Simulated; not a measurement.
# S: energies, forces and stress near the listed structure

How do energy, forces, pressure and gap of S change under further strains and shifts, swapped elements, distortions that keep the symmetry, other functionals? Each case is one self-consistent run.

Program: an electronic-structure code. Level of theory: DFT PBE, scalar-relativistic, plane waves, PAW. These are calculated values, not measurements.

**1. The starting structure**

The structure is cubic, space group Fm-3m (No. 225). Conventional cell: a = 3.989 Å, b = 3.989 Å, c = 3.989 Å, α = 90.00°, β = 90.00°, γ = 90.00°. S (site symmetry m-3m) is surrounded by 12 S at 2.82 Å.

Structure file:

```cif
data_structure
_symmetry_space_group_name_H-M 'Fm-3m'
_symmetry_Int_Tables_number 225
_cell_length_a 3.9887
_cell_length_b 3.9887
_cell_length_c 3.9887
_cell_angle_alpha 90.000
_cell_angle_beta 90.000
_cell_angle_gamma 90.000
_cell_volume 63.46
loop_
_atom_site_label
_atom_site_type_symbol
_atom_site_symmetry_multiplicity
_atom_site_Wyckoff_symbol
_atom_site_fract_x
_atom_site_fract_y
_atom_site_fract_z
_atom_site_occupancy
S1 S 4 a 0.00000 0.00000 0.00000 1
```

The structure comes from the Materials Project (structure only).

**2. A change within the space group**

What differs from the listed cell: strain xx, yy, zz, yz, xz, xy = +0.4, +0.4, +0.4, +0.0, +0.0, +0.0 %.

Input file input.yaml:

```yaml
crystal:
  lattice:
    - [0.0, 2.0014103442, 2.0014103442]
    - [2.0014103442, 0.0, 2.0014103442]
    - [2.0014103442, 2.0014103442, 0.0]
  atoms:
    - { symbol: S, position: [0.0, 0.0, 0.0] }
basis:
  ecutwfc: 420
kpoints:
  mp_grid: { grid: [18, 18, 18] }
hamiltonian:
  xc: pbe
scf:
  occupations: { method: gaussian, width: 0.1 }
output:
  forces: true
  stress: true
  eigenvalues: true
```

On the command line:

```bash
dft run input.yaml --threads 1 --pin off --max-ram 1331MiB --backend cpu --events-out ev --progress --plain --runs-dir out
```

Standard output (excerpt; [...] marks lines left out):

```text
Warning: RAYON_NUM_THREADS=1 ignored (pool sized by the plan → 1); use --threads N
[...]
Pseudopotentials: kind: paw
Pseudopotential: S, paw, valence charge 6, recommended cutoff 420 eV (normal), S.paw
Functional definition: PBE
[...]
Crystal: 1 atoms, lattice volume = 16.034 Å³
Basis set: ecut = 420 eV, 331 PW (Γ), exchange–correlation on 40×40×40 points (8 copies of the dense FFT grid, shifted against one another)
Bands: 7, of which v1, the nominal top of the filled ones, is band 3 counted from 1 (2 counted from 0)
Symmetry: 48 space group operations
Space group: Fm-3m (ITA 225), of the structure as read, at distance tolerance 2.5e-5 Å
k-points: 195 of 5832
[...]
SCF iter   1: F=—  HF=-900.780476 eV  |F-HF|=—  |Δ(HF+E_count)|=         —  Δρ=1.80e-3  dr2=3.29e-4  ethr=1.77e-3  ⟨swp⟩=7.3  Hψ=12449  notcnv=0
[...]
SCF iter   6: F=-900.780905 eV  HF=-900.780905 eV  |F-HF|=9.94e-9  |Δ(HF+E_count)|=  6.86e-10  Δρ=1.03e-5  dr2=1.73e-8  ethr=9.91e-10  ⟨swp⟩=2.7  Hψ=4791  notcnv=0
[...]
SCF converged after 6 iterations
Free energy (F): -900.780905 eV
[...]
E sigma→0 (E₀):  -900.778482 eV
Entropy (-TS):   -0.004847 eV (-4.847 meV/atom)
Fermi energy:    8.832106 eV
[...]
--- Forces (eV/Å), atoms counted from 1 ---
  atom   1  S      0.00000000     0.00000000    -0.00000000
[...]
--- Stress (GPa, compression-positive) ---
       -0.799372       0.000000      -0.000000
       -0.000000      -0.799372       0.000000
        0.000000      -0.000000      -0.799372
  P = ⅓ Tr σ = -0.7994 GPa (-7.994 kbar)
--- Band table (eV; the first three rows and the last of 195) ---
  k-point 0: bands = ["-7.7798", "11.9361", "11.9361", "11.9361", "20.6260", "20.6260", "20.6260"]
[...]
```

Run time: 3.3 s. Hardware: 1 thread of an x86-64 CPU, shared host; peak memory 0.3 GiB.

**3. A change within a subgroup**

Against the listed cell: strain xx, yy, zz, yz, xz, xy = +0.0, +0.0, +0.0, -2.0, +2.0, -2.0 %.

Input file input.yaml:

```yaml
crystal:
  lattice:
    - [0.0, 1.9547624897, 1.9547624897]
    - [2.0345365034, -0.0797740138, 2.0345365034]
    - [1.9547624897, 1.9547624897, 0.0]
  atoms:
    - { symbol: S, position: [0.0, 0.0, 0.0] }
basis:
  ecutwfc: 420
kpoints:
  mp_grid: { grid: [18, 16, 18] }
hamiltonian:
  xc: pbe
scf:
  occupations: { method: gaussian, width: 0.1 }
output:
  forces: true
  stress: true
  eigenvalues: true
  populations: true
```

On the command line:

```bash
dft run input.yaml --threads 1 --pin off --max-ram 1331MiB --backend cpu --events-out ev --progress --plain --runs-dir out
```

Standard output (excerpt; [...] marks lines left out):

```text
Warning: crystal.symmetry: narrowed to the stabiliser of the k-point mesh — unitary ops 12 → 4; excluded 8 operations that carry a point of the 18×16×18 mesh (shift [0, 0, 0]) off the mesh (the run samples exactly the mesh kpoints.mp_grid names, as under crystal.symmetry.detect: false, [...]
Warning: RAYON_NUM_THREADS=1 ignored (pool sized by the plan → 1); use --threads N
[...]
[... 3 set-up lines as earlier in the session ...]
[...]
Crystal: 1 atoms, lattice volume = 15.853 Å³
Basis set: ecut = 420 eV, 321 PW (Γ), exchange–correlation on 40×40×40 points (8 copies of the dense FFT grid, shifted against one another)
Bands: 7, of which v1, the nominal top of the filled ones, is band 3 counted from 1 (2 counted from 0)
Symmetry: 4 space group operations
k-points: 1379 of 5184
[...]
SCF iter   1: F=—  HF=-900.795386 eV  |F-HF|=—  |Δ(HF+E_count)|=         —  Δρ=2.27e-3  dr2=5.62e-4  ethr=1.77e-3  ⟨swp⟩=7.3  Hψ=88599  notcnv=0
[...]
SCF iter   6: F=-900.795759 eV  HF=-900.795759 eV  |F-HF|=1.36e-11  |Δ(HF+E_count)|=  5.72e-10  Δρ=5.31e-7  dr2=3.57e-11  ethr=4.70e-11  ⟨swp⟩=1.9  Hψ=31097  notcnv=0
[...]
SCF converged after 6 iterations
Free energy (F): -900.795759 eV
[...]
E sigma→0 (E₀):  -900.793803 eV
Entropy (-TS):   -0.003910 eV (-3.910 meV/atom)
Fermi energy:    9.028888 eV
[...]
--- Forces (eV/Å), atoms counted from 1 ---
  atom   1  S      0.00000000     0.00000000     0.00000000
[...]
--- Stress (GPa, compression-positive) ---
        0.070703      -1.938466       1.722190
       -1.938466       0.334145      -1.938466
        1.722190      -1.938466       0.070703
  P = ⅓ Tr σ = 0.1585 GPa (1.585 kbar)
--- Band table (eV; the first three rows and the last of 1379) ---
  k-point 0: bands = ["-7.7289", "11.5128", "12.4947", "12.4951", "19.6608", "21.2896", "21.2898"]
[...]
--- Löwdin populations: 1 site ---
  site symbol       q [e]
     0      S      5.9268
  spilling = 0.012207 (of n_electrons = 6.000000)
```

Run time: 29 s. Hardware: 1 thread of an x86-64 CPU, shared host; peak memory 0.47 GiB.

By site:

```
atom  Löwdin electrons
  S1              5.93
```

**4. A distortion of lower symmetry**

Against the listed cell: strain xx, yy, zz, yz, xz, xy = +3.3, +3.3, +1.8, +0.1, +0.1, +0.2 %.

Input file input.yaml:

```yaml
crystal:
  lattice:
    - [0.0054645199, 2.060782154, 2.0308668988]
    - [2.060782154, 0.0054645199, 2.0308668988]
    - [2.0638933405, 2.0638933405, 0.0023533334]
  atoms:
    - { symbol: S, position: [0.0, 0.0, 0.0] }
basis:
  ecutwfc: 420
kpoints:
  mp_grid: { grid: [16, 16, 16] }
hamiltonian:
  xc: pbe
scf:
  occupations: { method: gaussian, width: 0.1 }
output:
  forces: true
  stress: true
  eigenvalues: true
```

On the command line:

```bash
dft run input.yaml --threads 1 --pin off --max-ram 1331MiB --backend cpu --events-out ev --progress --plain --runs-dir out
```

Standard output (excerpt; [...] marks lines left out):

```text
Warning: RAYON_NUM_THREADS=1 ignored (pool sized by the plan → 1); use --threads N
[...]
[... 3 set-up lines as earlier in the session ...]
[...]
Crystal: 1 atoms, lattice volume = 17.220 Å³
Basis set: ecut = 420 eV, 331 PW (Γ), exchange–correlation on 40×40×40 points (8 copies of the dense FFT grid, shifted against one another)
Bands: 7, of which v1, the nominal top of the filled ones, is band 3 counted from 1 (2 counted from 0)
[... 1 set-up line as earlier in the session ...]
Space group: C2/m (ITA 12), of the structure as read, at distance tolerance 2.6e-5 Å
k-points: 1098 of 4096
[...]
SCF iter   1: F=—  HF=-900.763009 eV  |F-HF|=—  |Δ(HF+E_count)|=         —  Δρ=1.35e-3  dr2=1.22e-4  ethr=1.77e-3  ⟨swp⟩=7.6  Hψ=70160  notcnv=0
[...]
SCF iter   6: F=-900.763429 eV  HF=-900.763429 eV  |F-HF|=5.15e-9  |Δ(HF+E_count)|=   4.97e-8  Δρ=6.79e-6  dr2=8.54e-9  ethr=1.67e-9  ⟨swp⟩=4.5  Hψ=22736  notcnv=0
[...]
SCF converged after 6 iterations
Free energy (F): -900.763429 eV
[...]
E sigma→0 (E₀):  -900.761702 eV
Entropy (-TS):   -0.003453 eV (-3.453 meV/atom)
Fermi energy:    7.709114 eV
[...]
--- Forces (eV/Å), atoms counted from 1 ---
  atom   1  S      0.00000000     0.00000000     0.00000000
[...]
--- Stress (GPa, compression-positive) ---
       -5.375802       0.117620       0.047000
        0.117620      -5.375802       0.047000
        0.047000       0.047000      -5.934038
  P = ⅓ Tr σ = -5.5619 GPa (-55.619 kbar)
--- Band table (eV; the first three rows and the last of 1098) ---
  k-point 0: bands = ["-8.2017", "10.4432", "10.4857", "10.4996", "19.4032", "19.5049", "19.6354"]
[...]
```

It took 18 s on 1 thread of an x86-64 CPU, shared host; peak memory 0.46 GiB.

**5. One element swapped, cell strained: S → Se, first probe**

What differs from the listed cell: Se takes all sites of S, and lengths are scaled by 1.086 as a first guess of the size; strain xx, yy, zz, yz, xz, xy = +1.3, +1.3, +1.3, +0.0, +0.0, +0.0 %.

Input file input.yaml:

```yaml
crystal:
  lattice:
    - [0.0, 2.1939848134, 2.1939848134]
    - [2.1939848134, 0.0, 2.1939848134]
    - [2.1939848134, 2.1939848134, 0.0]
  atoms:
    - { symbol: Se, position: [0.0, 0.0, 0.0] }
basis:
  ecutwfc: 420
kpoints:
  mp_grid: { grid: [8, 8, 8] }
hamiltonian:
  xc: pbe
scf:
  occupations: { method: gaussian, width: 0.1 }
output:
  forces: true
  stress: true
  eigenvalues: true
```

On the command line:

```bash
dft run input.yaml --threads 1 --pin off --max-ram 1331MiB --backend cpu --events-out ev --progress --plain --runs-dir out
```

Standard output (excerpt; [...] marks lines left out):

```text
[...]
SCF converged after 6 iterations
Free energy (F): -5468.352607 eV
[...]
E sigma→0 (E₀):  -5468.350854 eV
Entropy (-TS):   -0.003505 eV (-3.505 meV/atom)
Fermi energy:    10.500758 eV
[...]
--- Forces (eV/Å), atoms counted from 1 ---
  atom   1  Se     0.00000000     0.00000000     0.00000000
[...]
--- Stress (GPa, compression-positive) ---
       -2.403550      -0.000000       0.000000
        0.000000      -2.403550       0.000000
        0.000000       0.000000      -2.403550
  P = ⅓ Tr σ = -2.4035 GPa (-24.035 kbar)
--- Band table (eV; the first three rows and the last of 29) ---
  k-point 0: bands = ["-37.9269", "-37.9269", "-37.9269", "-37.9230", "-37.9230", "-5.3124", "13.2405", "13.2405", "13.2405", "21.0260", "22.4512", "22.4512"]
[...]
```

It took 1.5 s on 1 thread of an x86-64 CPU, shared host; peak memory 0.29 GiB.

**6. One element swapped, cell strained: S → Se**

Edit input.yaml of step 5 so:

```diff
@@ -10,3 +10,3 @@
 kpoints:
-  mp_grid: { grid: [8, 8, 8] }
+  mp_grid: { grid: [16, 16, 16] }
 hamiltonian:
```

On the command line:

```bash
dft run input.yaml --threads 1 --pin off --max-ram 1331MiB --backend cpu --events-out ev --progress --plain --runs-dir out
```

Standard output (excerpt; [...] marks lines left out):

```text
Warning: RAYON_NUM_THREADS=1 ignored (pool sized by the plan → 1); use --threads N
[...]
[... 1 set-up line as earlier in the session ...]
Pseudopotential: Se, paw, valence charge 16, recommended cutoff 420 eV (normal), Se.paw
[... 1 set-up line as earlier in the session ...]
[...]
Crystal: 1 atoms, lattice volume = 21.122 Å³
Basis set: ecut = 420 eV, 411 PW (Γ), exchange–correlation on 48×48×48 points (8 copies of the dense FFT grid, shifted against one another)
Bands: 12, of which v1, the nominal top of the filled ones, is band 8 counted from 1 (7 counted from 0)
[... 1 set-up line as earlier in the session ...]
Space group: Fm-3m (ITA 225), of the structure as read, at distance tolerance 2.8e-5 Å
k-points: 145 of 4096
[...]
SCF iter   1: F=—  HF=-5468.350041 eV  |F-HF|=—  |Δ(HF+E_count)|=         —  Δρ=1.34e-3  dr2=1.79e-4  ethr=1.77e-3  ⟨swp⟩=5.2  Hψ=10326  notcnv=0
[...]
SCF iter   6: F=-5468.350365 eV  HF=-5468.350365 eV  |F-HF|=4.37e-9  |Δ(HF+E_count)|=   5.43e-9  Δρ=4.40e-6  dr2=4.32e-9  ethr=6.25e-10  ⟨swp⟩=5.4  Hψ=8150  notcnv=0
[...]
SCF converged after 6 iterations
Free energy (F): -5468.350365 eV
[...]
E sigma→0 (E₀):  -5468.348558 eV
Entropy (-TS):   -0.003614 eV (-3.614 meV/atom)
Fermi energy:    10.395381 eV
[...]
--- Forces (eV/Å), atoms counted from 1 ---
  atom   1  Se    -0.00000000    -0.00000000    -0.00000000
[...]
--- Stress (GPa, compression-positive) ---
       -2.440395      -0.000000       0.000000
        0.000000      -2.440395      -0.000000
       -0.000000      -0.000000      -2.440395
  P = ⅓ Tr σ = -2.4404 GPa (-24.404 kbar)
--- Band table (eV; the first three rows and the last of 145) ---
  k-point 0: bands = ["-37.9247", "-37.9247", "-37.9247", "-37.9208", "-37.9208", "-5.3114", "13.2415", "13.2415", "13.2415", "21.0279", "22.4516", "22.4516"]
[...]
```

Run time: 4.8 s. Hardware: 1 thread of an x86-64 CPU, shared host; peak memory 0.33 GiB.

[end of part 1 of 2]
